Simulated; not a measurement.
Write the native input for the program that does the following.

| Quantity | Value |
| --- | --- |
| Task | density of states |
| Functional | PBEsol |
| Potentials or basis | all-electron LAPW, scalar-relativistic |
| Cutoff | 414 eV (chosen from the basis error) |
| Basis error allowed | 0.002 eV/atom |
| k mesh | 10 × 10 × 10 |
| Occupations | fermi-dirac, width 0.05 eV |
| Spin | no spin polarisation |
| Hubbard terms | Cu d U = 2 eV, Ta d U = 2 eV |

The system is TaCuN2.

```
Ta Cu N
1.0
     1.56800    0.90529    5.81267
    -1.56800    0.90529    5.81267
     0.00000   -1.81057    5.81267
Ta Cu N
1 1 2
Cartesian
  0.0000 0.0000 8.7190
  0.0000 0.0000 0.0000
  0.0000 0.0000 15.3629
  0.0000 0.0000 2.0751
```

These files were run (other wordings do the same):

input.yaml

```yaml
crystal:
  lattice:
    - [1.568, 0.9052852221, 5.8126666667]
    - [-1.568, 0.9052852221, 5.8126666667]
    - [0.0, -1.8105704442, 5.8126666667]
  atoms:
    - { symbol: Ta, position: [0.5, 0.5, 0.5] }
    - { symbol: Cu, position: [0.0, 0.0, 0.0] }
    - { symbol: "N", position: [0.881, 0.881, 0.881] }
    - { symbol: "N", position: [0.119, 0.119, 0.119] }
kpoints:
  mp_grid: { grid: [10, 10, 10] }
scf:
  occupations: { method: fermi_dirac, width: 0.05 }
hamiltonian:
  xc: pbesol
  pseudopotentials: { kind: all_electron, lapw: { basis_error: 0.002 } }
  hubbard:
    sites: [{ species: Cu, l: d, u_eff: 2 }, { species: Ta, l: d, u_eff: 2 }]
    double_counting: fll
    projectors: ortho-atomic
output:
  forces: true
  stress: true
  eigenvalues: true
  dos: { projected: false, de: 0.1, e_range: [-10, 8] }
  hubbard: {}
```

Potentials or basis: all-electron LAPW, scalar-relativistic.

Run with:

```bash
$ dft run input.yaml --threads 2 --pin off --max-ram 8192MiB --backend cpu --events-out ev --progress --plain --runs-dir out
```

It gave:

- Pressure: 19.2 GPa
- Largest force: 6.303 eV/Å
- Band gap on the k mesh: 1.08 eV, indirect (least direct gap 1.80 eV)

Caveat: U is the effective U less J, on atomic orbitals that reach past the spheres; spin-orbit coupling is left out, which moves the levels of the heavy elements; forces of over 1 eV/Å show positions far from the minimum, so gaps and moduli don't describe the material at rest; the density of states is complete only up to the lowest level of the last band computed.

Wall time 110 s on 2 threads of Arm Neoverse V1, with other jobs on the host, peak memory 1.4 GiB.
